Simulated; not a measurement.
**ZrO: one input, then a changed one**

The geometry is COD entry 9008779, unchecked; take it as a test cell.

First run: DFT, PBEsol, PAW with the program's default frozen-core files, scalar-relativistic.

Command: `dft run input.yaml --threads 1 --pin off --max-ram 2048MiB --backend cpu --events-out ev --progress --plain --runs-dir out` The run took 3 s on 1 thread of Arm Neoverse V2, on a shared host, peak memory 0.33 GiB.

```yaml
crystal:
  lattice:
    - [0.0, 2.31, 2.31]
    - [2.31, 0.0, 2.31]
    - [2.31, 2.31, 0.0]
  atoms:
    - { symbol: Zr, position: [0.0, 0.0, 0.0] }
    - { symbol: O, position: [0.5, 0.5, 0.5] }
kpoints:
  mp_grid: { grid: [10, 10, 10] }
  band_path:
    path:
      - [0.0, 0.0, 0.0]
      - [0.5, 0.0, 0.5]
      - [0.625, 0.25, 0.625]
      - [0.375, 0.375, 0.75]
      - [0.0, 0.0, 0.0]
      - [0.5, 0.5, 0.5]
      - [0.5, 0.25, 0.75]
      - [0.5, 0.0, 0.5]
    npoints: 5
scf:
  occupations: { method: fermi_dirac, width: 0.02 }
hamiltonian:
  xc: pbesol
  pseudopotentials: { kind: paw }
output:
  forces: true
  stress: true
  eigenvalues: true
  efg: { contact_densities: true }
  write_density: true
  write_potential: true
  elf: true
  volumetric_format: npy
```

Result: converged; pressure -10.66 GPa; no gap on the k mesh; 6 SCF iterations.

The input is then changed:

```diff
@@ -25,4 +25,5 @@
   xc: pbesol
   pseudopotentials: { kind: paw }
+  hubbard: { sites: [{ species: Zr, l: d, u_eff: 6.0 }], double_counting: fll }
 output:
   forces: true
```

Problem. What does the second run give?

Solution. It converged; pressure -1.97 GPa; no gap on the k mesh; 7 SCF iterations.
